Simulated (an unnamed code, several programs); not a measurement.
A 4-atom cell of Zn2SeS (R3m) from a materials database, relaxed with r2SCAN in the unnamed code (plane waves, PAW): space group R3m (No. 160), trigonal; a = 3.908 Å, c = 19.162 Å in the conventional setting, 21.12 Å³ an atom. Zn has 1 S at 2.33 Å and 3 Se at 2.42 Å; Zn has 3 S at 2.37 Å and 1 Se at 2.45 Å; Se has 4 Zn at 2.42–2.45 Å; S has 4 Zn at 2.33–2.37 Å. The cell was then scaled with its shape and fractional coordinates held, which makes it stiffer than a relaxed compression. The values are computed, spin-unpolarised, and not measurements.

```tsv
V (Å³/atom)	E (meV/atom)
19.851	19.01
21.118	0.00
21.752	4.01
22.385	15.25
```

Problem. Pass a cubic E = c₀ + c₁u + c₂u² + c₃u³, with u = V − 21.276 Å³, through these points.

Solution. c₀ = 0.25, c₁ = +3.215, c₂ = 10.260, c₃ = -0.8670 (meV and Å³).

Problem. Where is the minimum, and what bulk modulus follows?

Solution. dE/du = 0 at u = -0.154, so V₀ = 21.12 Å³. B = V₀ d²E/dV² = 21.12 × (2c₂ + 6c₃u) = 21.12 × 21.320 = 450 meV/Å³, and 1 meV/Å³ is 0.16022 GPa: 72 GPa. A third-order Birch-Murnaghan fit to all five points gives 21.12 Å³ and 72 GPa.

Problem. Predict the energy and the pressure at the withheld volume, 20.485 Å³.

Solution. With u = -0.791: E ≈ 4.56 meV and P = −dE/dV ≈ +2.35 GPa. The run gives 4.50 meV and, from its stress, +2.33 GPa.

Timing: 5 of the runs behind this (r2SCAN single point; inputs of 4 atoms) needed 9.8 to 12 s of wall time each (median 11 s), on 2 threads of Arm Neoverse V1. Launch command: `dft run input.yaml --threads 2 --pin off --max-ram 2764MiB --backend cpu --events-out ev --progress --plain --runs-dir out`. The hosts were shared, so the times are rough. The unnamed code was a development build.
